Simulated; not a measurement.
# EuZn2Sb2

Level of theory: DFT, PBE, scalar-relativistic, collinear spin; plane waves to 420 eV with PAW datasets, 8×8×4 k-mesh, Gaussian smearing of 0.05 eV. The datasets are the program's generated set soft_2.

```
CELL_PARAMETERS angstrom
4.55742 0.00000 0.00000
-2.27871 3.94684 0.00000
0.00000 0.00000 7.44756
ATOMIC_POSITIONS crystal
Eu 0.00000 0.00000 0.00000
Sb 0.66667 0.33333 0.73645
Sb 0.33333 0.66667 0.26355
Zn 0.66667 0.33333 0.35981
Zn 0.33333 0.66667 0.64019
```

The chain of runs began from a structure of the Materials Project database, expanded in volume; all values here are this work's own. Such entries can be computed or ordered models and not known phases.

Magnetic state: ferromagnetic, site spin moments Eu 6.83 μB.

The run above is the reference. The same cell was run again with other input settings; several of them aren't fit for production, so the rows show the settings' effect and aren't properties of the material.

```tsv
keys changed	outcome	ΔE (meV/atom)	P (GPa)	gap on the mesh (eV)	cell moment (μB)	largest force component (eV/Å)	SCF iterations	rough core-seconds	new warnings
none (reference)	converged	0.0	0.0	metal	6.96	0.004	–	–	–
scf.occupations.method: "gaussian" → "fermi_dirac"; scf.occupations.width: 0.05 → 0.15; basis.ecutwfc: 420 → "14.7 Ry"; scf.mixing.algorithm: "msr1"; scf.mixing.beta: 0.3	converged	8814.3	4.9	metal	6.97	0.437	14	23	cutoff below recommended
scf.mixing.algorithm: "anderson"; scf.mixing.beta: 0.5; scf.mixing.ndim: 2	converged	0.0	0.0	metal	6.96	0.004	28	80	–
scf.lower_state_search: "standard"	converged	0.0	0.0	metal	6.96	0.004	15	50	–
```

These changes also left energy (to 0.1 meV/atom), pressure, gap, moment and forces as in the reference: accuracy: "high" | scf.mixing.algorithm: "anderson"; scf.mixing.beta: 0.9 | scf.n_extra_bands: 16.

ΔE is the energy with the smearing extrapolated to zero. It is left out where the change alters the Hamiltonian or the spin treatment. The varied runs start from atomic densities (corrected by the program's trained start where that serves), with the default search for lower states unless a row changes it, while the reference went on from a saved state, so a magnet may end in another state whatever the setting.

(1) What happens with these changes: scf.occupations.width: 0.05 → null; scf.occupations.method: "gaussian" → "tetrahedron_uncorrected"?

(2) What happens with these changes: scf.occupations.method: "gaussian" → "methfessel_paxton"; scf.occupations.width: 0.05 → 0.025?

Answers:

(1) outcome converged, ΔE (meV/atom) 2.3, P (GPa) 0.1, gap on the mesh (eV) metal, cell moment (μB) 6.97, largest force component (eV/Å) 0.001, SCF iterations 19, rough core-seconds 60, new warnings band table not solved further.

(2) outcome converged, ΔE (meV/atom) 0.0, P (GPa) 0.0, gap on the mesh (eV) metal, cell moment (μB) 6.97, largest force component (eV/Å) 0.006, SCF iterations 17, rough core-seconds 60.

1 further run (cut off, refused for memory, with changed atoms or starts, or in doubt) is left out.

Of the reference: Without a U the 4f levels of Eu lie too near the Fermi level, so their share of the states there, and what hangs on it, is overstated. Spin–orbit coupling, which matters for such heavy elements, is left out. The run wasn't fully tested for a lower electronic state. Site moments are of spin, integrated over atomic spheres.

Hardware for the timed runs behind this: 4 threads of Arm Neoverse V2. The hosts were shared, and the program was a development build.
